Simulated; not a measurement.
## Settings compared: Cs2PdF6

Run with:

```bash
dft run input.yaml --threads 1 --pin off --max-ram 2560MiB --backend cpu --events-out ev --progress --plain --runs-dir out
```

The input file (plane waves):

```yaml
crystal:
  lattice:
    - [0.0, 4.455936, 4.455936]
    - [4.455936, 0.0, 4.455936]
    - [4.455936, 4.455936, 0.0]
  atoms:
    - { symbol: F, position: [0.79, 0.21, 0.21] }
    - { symbol: F, position: [0.21, 0.79, 0.21] }
    - { symbol: F, position: [0.21, 0.79, 0.79] }
    - { symbol: F, position: [0.79, 0.21, 0.79] }
    - { symbol: F, position: [0.21, 0.21, 0.79] }
    - { symbol: F, position: [0.79, 0.79, 0.21] }
    - { symbol: Pd, position: [0.0, 0.0, 0.0] }
    - { symbol: Cs, position: [0.25, 0.25, 0.25] }
    - { symbol: Cs, position: [0.75, 0.75, 0.75] }
  symmetry: { tolerance: 0.0003 }
kpoints:
  mp_grid: { grid: [4, 4, 4], shift: [0, 0, 0] }
magnetization:
  spin_polarized: false
scf:
  occupations: { method: fermi_dirac }
hamiltonian:
  pseudopotentials: { kind: paw }
  xc: pbe
basis:
  ecutwfc: 420
output:
  forces: true
  stress: true
  eigenvalues: true
  write_density: true
  write_potential: true
  elf: true
  volumetric_format: npy
```

Origin of the cell: a database entry, scaled a little.

The smearing width isn't typed, so it takes its default of 0.1 eV.

Output of this run (shortened):

```
Pseudopotentials: kind: paw
Pseudopotential: F, paw, valence charge 7, recommended cutoff 420 eV (normal), F.paw
Pseudopotential: Pd, paw, valence charge 18, recommended cutoff 420 eV (normal), Pd.paw
Pseudopotential: Cs, paw, valence charge 9, recommended cutoff 420 eV (normal), Cs.paw
Functional definition: PBE
  exchange = pbe_x(kappa = kappa, mu = beta*pi^2/3)
  correlation = pbe_c(beta = beta)
Crystal: 9 atoms, lattice volume = 176.948 Å³
Basis set: ecut = 420 eV, 3479 PW (Γ), exchange–correlation on 90×90×90 points (8 copies of the dense FFT grid, shifted against one another)
Bands: 48, of which v1, the nominal top of the filled ones, is band 39 counted from 1 (38 counted from 0)
Symmetry: 48 space group operations
Space group: Fm-3m (ITA 225), of the structure as read, at distance tolerance 1.7e-3 Å
[… 7 lines left out …]
Initial density: superposition of atomic densities (neutral atoms: chi_scale 0, normalization atom), corrected by the library's trained network
Functional: x = pbe(κ = 0.804, μ = 0.219515), c = pbe(β = 0.066725)
SCF iter   1: F=—  HF=-23166.886040 eV  Δρ=1.11e-3  dr2=7.16e-4  defer=4
SCF iter   2: F=—  HF=-23166.888617 eV  Δρ=8.07e-4  dr2=6.91e-4  defer=6
SCF iter   3: F=—  HF=-23166.888619 eV  Δρ=4.28e-4  dr2=5.68e-5  defer=6
SCF iter   4: F=—  HF=-23166.888957 eV  Δρ=1.79e-4  dr2=4.17e-5  defer=6
SCF iter   5: F=—  HF=-23166.888950 eV  Δρ=7.57e-5  dr2=9.21e-6  defer=6
SCF iter   6: F=—  HF=-23166.888948 eV  Δρ=2.62e-5  dr2=1.05e-6  defer=6
SCF iter   7: F=-23166.888948 eV  HF=-23166.888948 eV  Δρ=1.24e-6  dr2=2.08e-9
SCF 1 converged in 7 iterations: F = -23166.888948 eV  dr2 = 2.08e-9
SCF converged after 7 iterations
Free energy (F): -23166.888948 eV
Harris-Foulkes:  -23166.888948 eV  (|F-HF|=2.46e-9)
Internal energy: -23166.888942 eV  (E = F + TS)
E sigma→0 (E₀):  -23166.888945 eV
Entropy (-TS):   -0.000006 eV (-0.001 meV/atom)
Fermi energy:    4.373446 eV
--- Per-component energies (eV) ---
  E_band       = -754.099259
  E_kinetic    = 2034.383391
  E_local      = -9635.351014  (includes V_loc(G=0)·N_el)
  E_nonlocal   = 717.058592
  E_hartree    = 3984.483088
  E_xc         = -997.221732
  E_vxc        = -1079.662040  (∫ρ·V_xc dr)
  E_paw        = -15082.219666  (= ΣΔE_a)
  E_vpaw       = -759.506126  (= ΣTr[D̂ρ^β])
  E_aug_tail   = 0.012413  (compensation charges beyond the density's cutoff)
  E_ewald      = -4188.034014
  E_smearing   = -0.000006  (= −TS)
  Σ components = -23166.888948   (vs F -23166.888948, Δ=0.00e0)
--- Forces (eV/Å), atoms counted from 1 ---
  atom   1  F      1.554033     0.000000    -0.000000
  atom   2  F     -0.000000     1.554033    -0.000000
  atom   3  F     -1.554033    -0.000000    -0.000000
  atom   4  F      0.000000    -1.554033    -0.000000
  atom   5  F      0.000000     0.000000     1.554033
  atom   6  F      0.000000     0.000000    -1.554033
  atom   7  Pd    -0.000000    -0.000000     0.000000
  atom   8  Cs     0.000000     0.000000    -0.000000
  atom   9  Cs    -0.000000     0.000000     0.000000
  max |Σ_I F_I| component: 4.45e-16 eV/Å
--- Stress (GPa, compression-positive) ---
        7.033296      -0.000000      -0.000000
        0.000000       7.033296       0.000000
       -0.000000       0.000000       7.033296
  P = ⅓ Tr σ = 7.0333 GPa (70.333 kbar)
```

The same input was run again with these changes:

1. `basis.xc_grid` default → 1
2. `hamiltonian.hubbard` default → { sites: [{ species: Pd, l: d, u_eff: 3.0 }], double_counting: fll }; `scf.mixing.algorithm` default → broyden; `scf.mixing.beta` default → 0.1; `basis.ecutwfc` 420 → "200 eV"
3. `scf.convergence.dr2_threshold` default → 1.0e-08; `basis.ecutwfc` 420 → "44.1 Ry"
4. `scf.lower_state_search` default → standard; `hamiltonian.xc` pbe → revpbe

```
 run        end  SCF iterations  P (GPa)  max force component (eV/Å)  moment (μB)  ΔE(σ→0) (meV/atom)
base  converged               7     7.03                       1.554            –                   0
   1  converged               7     7.03                       1.554            –               -0.01
   2  converged              15    20.03                       5.325            –                   –
   3  converged               7     7.01                       1.550            –               -4.64
   4  converged               7     9.24                       1.742            –                   –
```

Energies are compared only where functional, datasets, charge and starting cell are the same.

Not properties of the system: run 2 (too coarse or loose: `basis.ecutwfc` = "200 eV").

Run 2: the cutoff lies below the datasets' advice.
Run 4: forces of this functional can be a tenth off on datasets made under PBE.

The base run took 1.6 s on 1 thread of AMD EPYC 9R45 96-Core Processor (Zen 5) (shared host), peak memory 0.49 GiB, from the program's own first density.
